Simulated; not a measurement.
# TiAs (P6_3/mmc): further runs

Runs on TiAs. Level: LDA. Tasks: single point, equation of state.

Everything below comes from runs of the program. Logs are shortened: lines on timing, memory, paths and dates and some standing lists are left out, and cuts for length are marked.

### 1 The structure

Symmetry: P6_3/mmc, No. 194, hexagonal system. The conventional cell has a = 3.680 Å, b = 3.680 Å, c = 6.024 Å, α = 90.00°, β = 90.00°, γ = 120.00°. As (site symmetry -6m2) is surrounded by 6 Ti at 2.60 Å. Around Ti (site symmetry -3m) lie 6 As at 2.60 Å.

The cell is a database's computed one.

### 2 Single point, LDA, 16.60 Å³/atom (volume scaled by 0.94)

File input.yaml:

```yaml
crystal:
  lattice:
    - [3.6050605546, 0.0, 0.0]
    - [-1.8025302773, 3.1220740225, 0.0]
    - [0.0, 0.0, 5.9007005559]
  atoms:
    - { symbol: As, position: [0.3333333333, 0.6666666667, 0.25] }
    - { symbol: As, position: [0.6666666667, 0.3333333333, 0.75] }
    - { symbol: Ti, position: [0.0, 0.0, 0.0] }
    - { symbol: Ti, position: [0.0, 0.0, 0.5] }
kpoints:
  mp_grid: { grid: [8, 8, 5] }
scf:
  occupations: { method: fermi_dirac, width: 0.05 }
hamiltonian:
  xc: lda
  pseudopotentials: { kind: all_electron, lapw: { basis_error: 0.002 } }
output:
  forces: true
  stress: true
  eigenvalues: true
```

Potentials or basis: all-electron LAPW, scalar-relativistic.

Run with:

```
dft run input.yaml --threads 2 --pin off --max-ram 8192MiB --backend cpu --events-out ev --progress --plain --runs-dir out
```

Output:

```text
Warning: RAYON_NUM_THREADS=2 ignored (pool sized by the plan → 2); use --threads N
LAPW: plane waves up to 8.192 Å⁻¹, error target 2.0e-3 eV per atom; small_component_spin mean_spin; Ti in spheres of 1.278 Å, 12 of its electrons in bands, Dirac shells []; As in spheres of 1.274 Å, 23 of its electrons in bands, Dirac shells [] (how accurate: hamiltonian.pseudopotentials.lapw.basis_error, Limitations)
Engine: dft, x86_64-unknown-linux-gnu
Pseudopotentials: kind: all_electron
Pseudopotential: As, LAPW, valence charge 23, lapw/all_electron/scalar/gaussian/As, Koelling and Harmon's equation, gaussian nucleus
Pseudopotential: Ti, LAPW, valence charge 12, lapw/all_electron/scalar/gaussian/Ti, Koelling and Harmon's equation, gaussian nucleus
Functional definition: SPW92
  exchange = slater_x
  correlation = pw_c
Crystal: 4 atoms, lattice volume = 66.414 Å³
Basis set: ecut = 255.6729338534114 eV, 615 PW (Γ), exchange–correlation at level 2
Bands: 42, of which v1, the nominal top of the filled ones, is band 35 counted from 1 (34 counted from 0)
Symmetry: 24 space group operations
Space group: P63/mmc (ITA 194), of the structure as read, at distance tolerance 4.0e-5 Å
k-points: 30 of 320
Non-local potential: As, projectors of the file, none
Non-local potential: Ti, projectors of the file, none
Initial density: superposition of atomic densities (chi_scale 0.1, normalization cell, long waves kept (reshape's long-wave potential 0.00 eV rms))
Initial wavefunctions: plane waves of lowest kinetic energy (no species holds an atomic orbital)
Functional: x = slater, c = lda
iter 1 solved again at ethr=1.24e-3 eV; its pass at ethr=1.00e-1 eV (dr2=8.70e-1 eV) is discarded
SCF iter   1: F=—  HF=-169255.744367 eV  |F-HF|=—  |Δ(HF+E_count)|=         —  Δρ=3.22e-2  dr2=8.74e-1  ethr=1.24e-3  ⟨swp⟩=2.0  Hψ=8206  notcnv=0
preconditioner: auto → Kerker (q_TF=auto, 2.752 Å⁻¹)  [metal: Δε(μ)=0.026 eV  Ē_g=6.839 eV  σ=0.050 eV  W_gap=0.13  n_scr=22 (ndim 8)  ℏωp=19.3 eV  f_vac=0.000  D(μ)=4.11/eV (n_scr^D=36)]
SCF iter   2: F=—  HF=-169255.442094 eV  |F-HF|=—  |Δ(HF+E_count)|=   3.02e-1  Δρ=1.83e-2  dr2=3.52e-1  ethr=1.24e-3  ⟨swp⟩=3.0  Hψ=4005  notcnv=0
SCF iter   3: F=—  HF=-169255.358546 eV  |F-HF|=—  |Δ(HF+E_count)|=   8.35e-2  Δρ=1.53e-2  dr2=2.25e-1  ethr=5.02e-4  ⟨swp⟩=2.2  Hψ=3939  notcnv=0
SCF iter   4: F=—  HF=-169255.308507 eV  |F-HF|=—  |Δ(HF+E_count)|=   5.00e-2  Δρ=6.69e-3  dr2=4.77e-2  ethr=3.22e-4  ⟨swp⟩=2.0  Hψ=3852  notcnv=0
SCF iter   5: F=—  HF=-169255.288025 eV  |F-HF|=—  |Δ(HF+E_count)|=         —  Δρ=2.45e-3  dr2=6.97e-3  ethr=6.82e-5  ⟨swp⟩=2.0  Hψ=3797  notcnv=0
the basis was enlarged: its passes take 105.5 KiB over the memory plan, 2 of 2 planned eigensolver slots
iter 6 solved again at ethr=6.41e-7 eV; its pass at ethr=9.96e-6 eV (dr2=4.49e-4 eV) is discarded
SCF iter   6: F=—  HF=-169255.286300 eV  |F-HF|=—  |Δ(HF+E_count)|=   1.73e-3  Δρ=7.99e-4  dr2=4.49e-4  ethr=6.41e-7  ⟨swp⟩=2.0  Hψ=6354  notcnv=0
SCF iter   7: F=—  HF=-169255.286325 eV  |F-HF|=—  |Δ(HF+E_count)|=   2.54e-5  Δρ=2.57e-4  dr2=4.92e-5  ethr=6.41e-7  ⟨swp⟩=2.0  Hψ=3742  notcnv=0
SCF iter   8: F=—  HF=-169255.286326 eV  |F-HF|=—  |Δ(HF+E_count)|=   8.57e-7  Δρ=4.47e-5  dr2=2.11e-6  ethr=7.03e-8  ⟨swp⟩=2.0  Hψ=3742  notcnv=0
SCF iter   9: F=—  HF=-169255.286325 eV  |F-HF|=—  |Δ(HF+E_count)|=   6.79e-7  Δρ=1.55e-5  dr2=2.30e-7  ethr=3.02e-9  ⟨swp⟩=2.1  Hψ=3745  notcnv=0
SCF iter  10: F=-169255.286325 eV  HF=-169255.286325 eV  |F-HF|=5.10e-8  |Δ(HF+E_count)|=   4.08e-8  Δρ=4.69e-6  dr2=2.50e-8  ethr=3.28e-10  ⟨swp⟩=2.1  Hψ=3745  notcnv=0
SCF 1 converged in 10 iterations: F = -169255.286325 eV  dr2 = 2.50e-8
SCF converged after 10 iterations
Free energy (F): -169255.286325 eV
Harris-Foulkes:  -169255.286325 eV  (|F-HF|=5.10e-8)
Internal energy: -169255.252499 eV  (E = F + TS)
E sigma→0 (E₀):  -169255.269412 eV
Entropy (-TS):   -0.033826 eV (-8.456 meV/atom)
Fermi energy:    14.647199 eV
--- Per-component energies (eV) ---
  E_band       = -2663.386180
  E_kinetic    = 172374.325375
  E_xc         = -6597.852699
  E_electrostatic = -335031.725175  (all electrons and nuclei)
  E_smearing   = -0.033826  (= −TS)
  E_closure    = 0.000000  (closes the sum)
  E_atoms      = -169225.480667  (free atoms, spherical and without spin; not in F)
  Σ components = -169255.286325   (vs F -169255.286325, Δ=0.00e0)
  Basis errors (estimates in eV, not in F): energy 5.5e-4 per atom: plane waves 5.0e-4 (2.8e-4 summed), levels above the bands 4.7e-32, relativity 4.9e-9, radial functions 5.0e-5, core shells 9.1e-7; eigenvalues (radial functions only) 2.5e-6; not estimated: angular momenta, meshes, grids; target (lapw.basis_error) 2.0e-3; muffin-tin radii Ti 1.278 Å, As 1.274 Å
--- Forces (eV/Å), atoms counted from 1 ---
  atom   1  As    -0.00000000     0.00000000     0.00000000
  atom   2  As    -0.00000000    -0.00000000     0.00000000
  atom   3  Ti     0.00000000     0.00000000     0.00000000
  atom   4  Ti     0.00000000    -0.00000000    -0.00000000
  max |Σ_I F_I| component: 4.63e-18 eV/Å
--- Stress (GPa, compression-positive) ---
        0.025424       0.000000       0.000000
        0.000000       0.025424       0.000000
        0.000000       0.000000       2.795974
  P = ⅓ Tr σ = 0.9489 GPa (9.489 kbar)
--- Band table (eV; the first three rows and the last of 30) ---
  k-point 0: bands = ["-169.2793", "-169.2793", "-113.2074", "-113.2074", "-113.1922", "-113.1922", "-113.1922", "-113.1922", "-41.9398", "-41.9013", "-20.7979", "-20.7979", "-20.7897", "-20.7897", "-20.7788", "-20.7788", "-20.7746", "-20.7732", "-20.7660", "-20.7660", "-18.6030", "-18.5610", "-18.5610", "-18.5217", "-18.5217", "-18.2475", "1.5403", "3.8424", "8.4632", "11.6475", "11.6475", "13.1854", "14.3948", "14.3948", "14.5894", "14.5894", "15.6059", "15.6576", "15.6576", "16.2912", "16.2912", "18.0507"]
  k-point 1: bands = ["-169.2793", "-169.2793", "-113.2074", "-113.2074", "-113.1922", "-113.1922", "-113.1922", "-113.1922", "-41.9361", "-41.9050", "-20.7977", "-20.7977", "-20.7918", "-20.7918", "-20.7762", "-20.7762", "-20.7745", "-20.7733", "-20.7666", "-20.7666", "-18.5699", "-18.5572", "-18.5572", "-18.5254", "-18.5254", "-18.2823", "1.6931", "3.4916", "9.0284", "11.8004", "11.8004", "12.9363", "13.8934", "13.8934", "14.5105", "14.5105", "15.3223", "15.6846", "15.6846", "16.9040", "16.9040", "17.3473"]
  k-point 2: bands = ["-169.2793", "-169.2793", "-113.2074", "-113.2074", "-113.1922", "-113.1922", "-113.1922", "-113.1922", "-41.9265", "-41.9146", "-20.7970", "-20.7970", "-20.7950", "-20.7950", "-20.7740", "-20.7736", "-20.7719", "-20.7719", "-20.7685", "-20.7685", "-18.5475", "-18.5475", "-18.5353", "-18.5353", "-18.4824", "-18.3726", "2.1318", "2.7880", "10.3424", "11.8566", "12.2510", "12.2510", "12.9721", "12.9721", "14.8345", "14.8345", "15.2868", "15.2868", "15.4718", "16.2924", "18.1442", "18.1442"]
  k-point 29: bands = ["-169.2793", "-169.2793", "-113.2074", "-113.2074", "-113.1922", "-113.1922", "-113.1922", "-113.1922", "-41.9194", "-41.9079", "-20.8032", "-20.8015", "-20.7956", "-20.7942", "-20.7697", "-20.7692", "-20.7684", "-20.7652", "-20.7637", "-20.7632", "-18.6272", "-18.6097", "-18.5971", "-18.5794", "-18.4480", "-18.3430", "3.8612", "3.8640", "9.5542", "9.7347", "10.7644", "11.3462", "11.8639", "11.8797", "14.7685", "14.8919", "15.6063", "16.0150", "16.2292", "16.5017", "16.7415", "17.1999"]
```

It took 9.1 s on 2 threads of Intel Xeon Platinum 8375C at 2.90GHz (Ice Lake), shared host; peak memory 0.45 GiB.

Results:

```
Free energy            : -169255.2863 eV
Pressure               : 0.9 GPa
Band gap on the k mesh : none (metal or under the smearing width)
```

### 3 Single point, LDA, 16.96 Å³/atom (volume scaled by 0.96)

input.yaml, as its differences from that of step 2:

```diff
@@ -2,5 +2,5 @@
   lattice:
-    - [3.6050605546, 0.0, 0.0]
-    - [-1.8025302773, 3.1220740225, 0.0]
-    - [0.0, 0.0, 5.9007005559]
+    - [3.6304491415, 0.0, 0.0]
+    - [-1.8152245707, 3.1440611837, 0.0]
+    - [0.0, 0.0, 5.9422561543]
   atoms:
```

Potentials or basis: all-electron LAPW, scalar-relativistic.

Run with:

```
dft run input.yaml --threads 2 --pin off --max-ram 8192MiB --backend cpu --events-out ev --progress --plain --runs-dir out
```

Run time: 9 s. Hardware: 2 threads of Intel Xeon Platinum 8375C at 2.90GHz (Ice Lake), shared host; peak memory 0.44 GiB.

Results (log left out):

| Item | Value |
| --- | --- |
| Free energy | -169255.2818 eV |
| Pressure | -1.9 GPa |
| Band gap on the k mesh | none (metal or under the smearing width) |

### 4 Single point, LDA, 17.31 Å³/atom (volume scaled by 0.98)

input.yaml, as its differences from that of step 3:

```diff
@@ -2,5 +2,5 @@
   lattice:
-    - [3.6304491415, 0.0, 0.0]
-    - [-1.8152245707, 3.1440611837, 0.0]
-    - [0.0, 0.0, 5.9422561543]
+    - [3.655487513, 0.0, 0.0]
+    - [-1.8277437565, 3.1657450495, 0.0]
+    - [0.0, 0.0, 5.9832385263]
   atoms:
```

Run with:

```
dft run input.yaml --threads 2 --pin off --max-ram 8192MiB --backend cpu --events-out ev --progress --plain --runs-dir out
```

It took 8.9 s on 2 threads of Intel Xeon Platinum 8375C at 2.90GHz (Ice Lake), shared host; peak memory 0.44 GiB.

The run converged. Its results:

```
Free energy            : -169255.2535 eV
Pressure               : -4.5 GPa
Band gap on the k mesh : none (metal or under the smearing width)
```

### 5 Single point, LDA, 17.66 Å³/atom

input.yaml, as its differences from that of step 4:

```diff
@@ -2,5 +2,5 @@
   lattice:
-    - [3.655487513, 0.0, 0.0]
-    - [-1.8277437565, 3.1657450495, 0.0]
-    - [0.0, 0.0, 5.9832385263]
+    - [3.6801875022, 0.0, 0.0]
+    - [-1.8400937511, 3.1871358676, 0.0]
+    - [0.0, 0.0, 6.02366704]
   atoms:
```

Run with:

```
dft run input.yaml --threads 2 --pin off --max-ram 8192MiB --backend cpu --events-out ev --progress --plain --runs-dir out
```

It took 9.7 s on 2 threads of Intel Xeon Platinum 8375C at 2.90GHz (Ice Lake), shared host; peak memory 0.45 GiB.

It converged, with:

* Free energy: -169255.2039 eV
* Pressure: -6.7 GPa
* Band gap on the k mesh: none (metal or under the smearing width)

### 6 Single point, LDA, 18.02 Å³/atom (volume scaled by 1.02)

input.yaml, as its differences from that of step 5:

```diff
@@ -2,5 +2,5 @@
   lattice:
-    - [3.6801875022, 0.0, 0.0]
-    - [-1.8400937511, 3.1871358676, 0.0]
-    - [0.0, 0.0, 6.02366704]
+    - [3.7045603152, 0.0, 0.0]
+    - [-1.8522801576, 3.2082433428, 0.0]
+    - [0.0, 0.0, 6.0635600373]
   atoms:
```

Potentials or basis: all-electron LAPW, scalar-relativistic.

Run with:

```
dft run input.yaml --threads 2 --pin off --max-ram 8192MiB --backend cpu --events-out ev --progress --plain --runs-dir out
```

It took 9.7 s on 2 threads of Intel Xeon Platinum 8375C at 2.90GHz (Ice Lake), shared host; peak memory 0.45 GiB.

The run converged. Its results:

```
Free energy            : -169255.1352 eV
Pressure               : -8.8 GPa
Band gap on the k mesh : none (metal or under the smearing width)
```

### 7 Single point, LDA, 18.37 Å³/atom (volume scaled by 1.04)

input.yaml, as its differences from that of step 6:

```diff
@@ -2,5 +2,5 @@
   lattice:
-    - [3.7045603152, 0.0, 0.0]
-    - [-1.8522801576, 3.2082433428, 0.0]
-    - [0.0, 0.0, 6.0635600373]
+    - [3.7286165757, 0.0, 0.0]
+    - [-1.8643082878, 3.2290766755, 0.0]
+    - [0.0, 0.0, 6.1029349071]
   atoms:
```

Run with:

```
dft run input.yaml --threads 2 --pin off --max-ram 8192MiB --backend cpu --events-out ev --progress --plain --runs-dir out
```

Wall time 9.7 s (2 threads of Intel Xeon Platinum 8375C at 2.90GHz (Ice Lake), shared host); peak memory 0.44 GiB.

Results (log left out):

```yaml
Free_energy: -169255.0495 eV
Pressure: -10.6 GPa
Band_gap_on_the_k_mesh: none (metal or under the smearing width)
```

### 8 Single point, LDA, 18.72 Å³/atom (volume scaled by 1.06)

input.yaml, as its differences from that of step 7:

```diff
@@ -2,5 +2,5 @@
   lattice:
-    - [3.7286165757, 0.0, 0.0]
-    - [-1.8643082878, 3.2290766755, 0.0]
-    - [0.0, 0.0, 6.1029349071]
+    - [3.7523663662, 0.0, 0.0]
+    - [-1.8761831831, 3.2496445974, 0.0]
+    - [0.0, 0.0, 6.141808152]
   atoms:
```

Run with:

```
dft run input.yaml --threads 2 --pin off --max-ram 8192MiB --backend cpu --events-out ev --progress --plain --runs-dir out
```

Run time: 9.9 s. Hardware: 2 threads of Intel Xeon Platinum 8375C at 2.90GHz (Ice Lake), shared host; peak memory 0.43 GiB.

The run converged. Its results:

| Property | Result |
| --- | --- |
| Free energy | -169254.9487 eV |
| Pressure | -12.2 GPa |
| Band gap on the k mesh | none (metal or under the smearing width) |

### 9 Equation of state, LDA

Potentials or basis: all-electron LAPW, scalar-relativistic.

This step only gathers the single runs of the series.

Results:

- Equilibrium volume: 16.72 Å³/atom
- Bulk modulus at fixed shape and positions: 138 GPa
- Pressure derivative of the bulk modulus: 4.4

Energy against volume, from the lowest point:
```csv
volume (Å³/atom),energy (meV/atom)
16.603,0.00
16.957,1.12
17.310,8.20
17.663,20.61
18.017,37.78
18.370,59.21
18.723,84.40
```

Caveat: the cell was scaled at fixed shape and fractional positions, which overstates the stiffness of a crystal with free parameters, most of all of layers and chains.
